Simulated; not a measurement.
How long does this run take?

```yaml
crystal:
  lattice:
    - [8.79702194, 0.0, 0.0]
    - [0.0, 9.29490004, 0.0]
    - [0.0, 0.0, 5.38619167]
  atoms:
    - { symbol: Rb, position: [0.49610084, 0.21531754, 0.22863548] }
    - { symbol: Rb, position: [0.99610084, 0.28468246, 0.22863548] }
    - { symbol: Rb, position: [0.00389916, 0.71531754, 0.72863548] }
    - { symbol: Rb, position: [0.50389916, 0.78468246, 0.72863548] }
    - { symbol: Mg, position: [0.31788627, 0.58407559, 0.24737308] }
    - { symbol: Mg, position: [0.81788627, 0.91592441, 0.24737308] }
    - { symbol: Mg, position: [0.18211373, 0.08407559, 0.74737308] }
    - { symbol: Mg, position: [0.68211373, 0.41592441, 0.74737308] }
    - { symbol: P, position: [0.70692276, 0.58031212, 0.2465475] }
    - { symbol: P, position: [0.20692276, 0.91968788, 0.2465475] }
    - { symbol: P, position: [0.79307724, 0.08031212, 0.7465475] }
    - { symbol: P, position: [0.29307724, 0.41968788, 0.7465475] }
    - { symbol: O, position: [0.76887377, 0.55108369, 0.98424908] }
    - { symbol: O, position: [0.26887377, 0.94891631, 0.98424908] }
    - { symbol: O, position: [0.53370722, 0.58344194, 0.23819372] }
    - { symbol: O, position: [0.03370722, 0.91655806, 0.23819372] }
    - { symbol: O, position: [0.7650647, 0.72449762, 0.34528159] }
    - { symbol: O, position: [0.2650647, 0.77550238, 0.34528159] }
    - { symbol: O, position: [0.26057179, 0.03995423, 0.42191955] }
    - { symbol: O, position: [0.76057179, 0.46004577, 0.42191955] }
    - { symbol: O, position: [0.73112623, 0.05108369, 0.48424908] }
    - { symbol: O, position: [0.23112623, 0.44891631, 0.48424908] }
    - { symbol: O, position: [0.96629278, 0.08344194, 0.73819372] }
    - { symbol: O, position: [0.46629278, 0.41655806, 0.73819372] }
    - { symbol: O, position: [0.7349353, 0.22449762, 0.84528159] }
    - { symbol: O, position: [0.2349353, 0.27550238, 0.84528159] }
    - { symbol: O, position: [0.23942821, 0.53995423, 0.92191955] }
    - { symbol: O, position: [0.73942821, 0.96004577, 0.92191955] }
kpoints:
  mp_grid: { grid: [3, 3, 5] }
scf:
  occupations: { method: fermi_dirac, width: 0.02 }
hamiltonian:
  xc: pbe
  pseudopotentials: { kind: paw }
output:
  forces: true
  stress: true
  populations: true
  efg:
    quadrupole_moments_barn: { Rb: 0.1335, Mg: 0.1994, O: -0.02558 }
    contact_densities: true
```

```sh
dft run input.yaml --threads 1 --pin off --max-ram 2560MiB --backend cpu --events-out ev --progress --plain --runs-dir out
```

It runs on 1 thread of AMD EPYC 9R14 (Zen 4) (x86_64; 16 cores open to the job, memory cap 2.5 GiB, no GPU), a shared host with a load of 0.5 a core.

(1) How much time and memory should be set aside?

## Answers

(1) About 70 s of wall time (70 s of CPU time) and 0.97 GiB. The run holds 192 valence electrons in 124 bands, about 8589 plane waves a k-point and 12 irreducible k-points, and took 7 SCF iterations. Times on a shared host vary by tens of per cent.
